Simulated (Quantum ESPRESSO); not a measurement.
The system is MgSiP2.

```xyz
8
Lattice="-2.8605 2.8605 5.0475 2.8605 -2.8605 5.0475 2.8605 2.8605 -5.0475" Properties=species:S:1:pos:R:3 pbc="T T T"
P     1.4303   -1.3158    3.7856
P     1.3158    1.4302    6.3094
P     1.4303    4.1763   -1.2619
P     1.5447    1.4303    1.2619
Si    0.0000    2.8605    2.5238
Si    0.0000    0.0000    0.0000
Mg    2.8605    0.0000    2.5238
Mg    0.0000    0.0000    5.0475
```

Base run:

```yaml
Program: Quantum ESPRESSO 7.5
Functional: PBE
Potentials_or_basis: SSSP 1.3 efficiency PBE
Cutoff: 748 eV
Density_cutoff: 5987 eV
k_mesh: 7 × 7 × 7
Occupations: fermi-dirac, width 0.05 eV
Spin: no spin polarisation
```

Its results: band gap on the k mesh 0.69 eV, indirect (least direct gap 0.75 eV); pressure 3.1 GPa; largest force 3.998 eV/Å.

Question: The run is repeated on the same cell with these changes: functional from PBE to LDA; potentials or basis from SSSP 1.3 efficiency PBE to GBRV 1.5 LDA; cutoff from 748 eV to 612 eV; density cutoff from 5987 eV to 4898 eV; valence electrons from 32 to 48. What comes out?

Answer: Band gap on the k mesh 0.58 eV, indirect (least direct gap 0.62 eV); pressure -0.5 GPa; largest force 3.837 eV/Å.

Caveats: forces of over 1 eV/Å show positions far from the minimum, so gaps and moduli don't describe the material at rest; an odd mesh through Γ misses points on the zone boundary, where band edges often lie (some runs); some levels on the path didn't converge (some runs).

Wall time of the runs with 8 atoms in the input: PBE single point, 73 s; LDA band structure, 4.5 min. They ran on 2 MPI ranks of Intel Xeon 6975P-C (Granite Rapids). This isn't a like-for-like benchmark. The hosts were shared, so the times are rough.
